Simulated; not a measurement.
**What is wrong with this input? (FeCo3)**

Intended: FeCo3, r2SCAN, plane waves and PAW. The input:

```yaml
crystal:
  lattice:
    - [2.46601, 0.0, 0.0]
    - [0.0, 2.46601, 0.0]
    - [0.0, 0.0, 7.063459]
  atoms:
    - { symbol: Fe, position: [0.0, 0.0, 0.0], spin: 3.1 }
    - { symbol: Co, position: [0.5, 0.5, 0.745404], spin: 2.09 }
    - { symbol: Co, position: [0.0, 0.0, 0.5], spin: 2.12 }
    - { symbol: Co, position: [0.5, 0.5, 0.254596], spin: 2.09 }
basis:
  ecutwfc: 500
kpoints:
  mp_grid: { grid: [16, 16, 6] }
hamiltonian:
  xc: r2scan
scf:
  occupations: { method: fixed }
output:
  forces: true
  stress: true
  eigenvalues: true
  populations: true
magnetization:
  spin_polarized: true
```

Command:

```bash
dft run input.yaml --threads 1 --pin off --max-ram 2560MiB --backend cpu --events-out ev --progress --plain --runs-dir out
```

Output, shortened:

```text
Error: inconsistent input (scf.occupations.method, magnetization): a σ = 0 step fill (method: fixed, or a smearing width below the step floor) cannot realise an odd electron count (67) without a locked total moment — the per-k integer fill puts the same N_el/2 bands in each spin channel …
```

Question: Which fault does the input hold?
A. No spin polarisation on a magnet
B. Lattice vectors converted from bohr twice
C. Spin-orbit coupling without non-collinear spin
D. Fixed occupations on a metal
E. A key that the program doesn't know

Answer: D. Without a lock, fixed occupations put as many bands into one spin channel as into the other, which a net moment or an odd electron count rules out, and in a metal no fixed count holds at every k-point. The cure is a smearing.

The change to the input (which also takes the starting moments of the reference run):

```diff
 crystal:
   atoms:
-    - { symbol: Fe, position: [0.0, 0.0, 0.0], spin: 3.1 }
-    - { symbol: Co, position: [0.5, 0.5, 0.745404], spin: 2.09 }
-    - { symbol: Co, position: [0.0, 0.0, 0.5], spin: 2.12 }
-    - { symbol: Co, position: [0.5, 0.5, 0.254596], spin: 2.09 }
+    - { symbol: Fe, position: [0.0, 0.0, 0.0], spin: 3.07 }
+    - { symbol: Co, position: [0.5, 0.5, 0.745404], spin: 2.07 }
+    - { symbol: Co, position: [0.0, 0.0, 0.5], spin: 2.1 }
+    - { symbol: Co, position: [0.5, 0.5, 0.254596], spin: 2.07 }
 scf:
-  occupations: { method: fixed }
+  occupations: { method: gaussian, width: 0.1 }
```

The mended run converges, with a pressure of 6.63 GPa, a largest force of 0.436 eV/Å, no gap, site moments (μB) Fe +2.82, Co +1.90 (×2), Co +1.93.

The mended run took 9 min on 1 thread of Intel(R) Xeon(R) Processor @ 2.50GHz (Skylake/Cascade Lake), on a shared host, peak memory 1.2 GiB.